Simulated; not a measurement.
# LiH2N: the band gap up the ladder of functionals

The task here is to estimate one member of a computed series from the others.

Code: an electronic-structure code. PAW datasets, plane waves. Computed at 0 K without zero-point motion; spin polarisation is off.

## Starting point

The cell was relaxed beforehand with r2SCAN.

Space group I-4 (No. 82), tetragonal; conventional cell a = 4.942 Å, c = 10.246 Å, 7.82 Å³ an atom. Near Li stand 4 N at 2.19 Å and 4 H at 2.32 Å and 2 Li at 2.50 Å; near Li stand 4 N at 2.04–2.19 Å and 2 H at 2.17 Å; near Li stand 4 N at 2.04 Å and 4 H at 2.33 Å; near H stand 1 N at 1.02 Å.

Structure file:

```cif
data_structure
_symmetry_space_group_name_H-M 'I-4'
_symmetry_Int_Tables_number 82
_cell_length_a 4.9424
_cell_length_b 4.9424
_cell_length_c 10.2461
_cell_angle_alpha 90.000
_cell_angle_beta 90.000
_cell_angle_gamma 90.000
_cell_volume 250.29
loop_
_atom_site_label
_atom_site_type_symbol
_atom_site_symmetry_multiplicity
_atom_site_Wyckoff_symbol
_atom_site_fract_x
_atom_site_fract_y
_atom_site_fract_z
_atom_site_occupancy
Li1 Li 2 d 0.50000 0.00000 0.25000 1
Li2 Li 4 f 0.50000 0.00000 0.49359 1
Li3 Li 2 a 0.00000 0.00000 0.00000 1
H1 H 8 g 0.08391 0.83320 0.37469 1
H2 H 8 g 0.27041 0.61016 0.30852 1
N1 N 8 g 0.73088 0.25506 0.38400 1
```

Set-up of the first run:

Input file input.yaml:

```yaml
crystal:
  lattice:
    - [-2.4712066445, 2.4712066445, 5.1230438155]
    - [2.4712066445, -2.4712066445, 5.1230438155]
    - [2.4712066445, 2.4712066445, -5.1230438155]
  atoms:
    - { symbol: Li, position: [0.25, 0.75, 0.5] }
    - { symbol: Li, position: [0.493590188, 0.993590188, 0.5] }
    - { symbol: Li, position: [0.006409812, 0.506409812, 0.5] }
    - { symbol: Li, position: [0.0, 0.0, 0.0] }
    - { symbol: H, position: [0.2078877795, 0.4585967392, 0.9171081428] }
    - { symbol: H, position: [0.7092203632, 0.7921122205, 0.2507089596] }
    - { symbol: H, position: [0.5414032608, 0.4585114036, 0.7492910404] }
    - { symbol: H, position: [0.5414885964, 0.2907796368, 0.0828918572] }
    - { symbol: H, position: [0.9186822155, 0.5789343418, 0.8805688461] }
    - { symbol: H, position: [0.6983654956, 0.0381133694, 0.1194311539] }
    - { symbol: H, position: [0.4210656582, 0.3016345044, 0.3397478738] }
    - { symbol: H, position: [0.9618866306, 0.0813177845, 0.6602521262] }
    - { symbol: "N", position: [0.6390582071, 0.114883815, 0.9859384132] }
    - { symbol: "N", position: [0.3468802061, 0.3609417929, 0.4758256078] }
    - { symbol: "N", position: [0.885116185, 0.8710545983, 0.5241743922] }
    - { symbol: "N", position: [0.1289454017, 0.6531197939, 0.0140615868] }
kpoints:
  mp_grid: { grid: [8, 8, 8] }
  band_path:
    path:
      - [[0.0, 0.0, 0.0], [-5.728589947079e-18, 5.728589947079e-18, 0.5], [0.25, 0.25, 0.25], [1.738537608144e-17, 0.5, -1.738537608144e-17], [0.0, 0.0, 0.0], [0.5, 0.5, -0.5], [0.3081703925028, 0.6918296074972, -0.3081703925028]]
      - [[-0.3081703925028, 0.3081703925028, 0.3081703925028], [0.0, 0.0, 0.0]]
      - [[-5.728589947079e-18, 5.728589947079e-18, 0.5], [-0.1163407850057, 0.1163407850057, 0.5]]
      - [[0.5, 0.5, -0.1163407850057], [0.5, 0.5, -0.5]]
    npoints: 10
hamiltonian:
  xc: pbe
scf:
  occupations: { method: fermi_dirac, width: 0.02 }
  n_extra_bands: 8
output:
  forces: true
  stress: true
  eigenvalues: true
```

Among the steps run: PBE bands along the symmetry lines; Single point with r2SCAN; HSE06; PBE0.

One table of the session follows, with a row left open; its other results are not shown here.

```
 level  gap (eV)
   PBE      3.40
r2SCAN         ?
 HSE06      4.88
  PBE0      5.62
```

**Question.** Estimate the row for r2SCAN.

As computed: gap (eV): 3.88. In the column «gap (eV)» it lies between PBE (3.40) and HSE06 (4.88).

Meshes: PBE 8×8×8, r2SCAN 8×8×8, HSE06 4×4×4, PBE0 4×4×4

PBE gives the least gap, 3.40 eV, and PBE0 the largest, 5.62 eV. Against HSE06, PBE is short by 1.48 eV, at 70 % of it, and r2SCAN 80 %. PBE0 lies 0.74 eV above HSE06, which differs from it by screening the long-range exchange.

To keep in mind: Warnings in the runs' records: stress scf threshold loose, stress exchange threshold loose.

Wall-clock times with 16 atoms in the input: PBE band structure, 5.1 s; r2SCAN single point, 8.8 s; PBE0 single point, 53 s; HSE06 single point, 54 s. They ran on one NVIDIA H100 GPU, with 2 threads of AMD EPYC 7R13 (Zen 3). The times give a sense of scale, and aren't a controlled comparison. The hosts were shared with other jobs. The program was a development build.
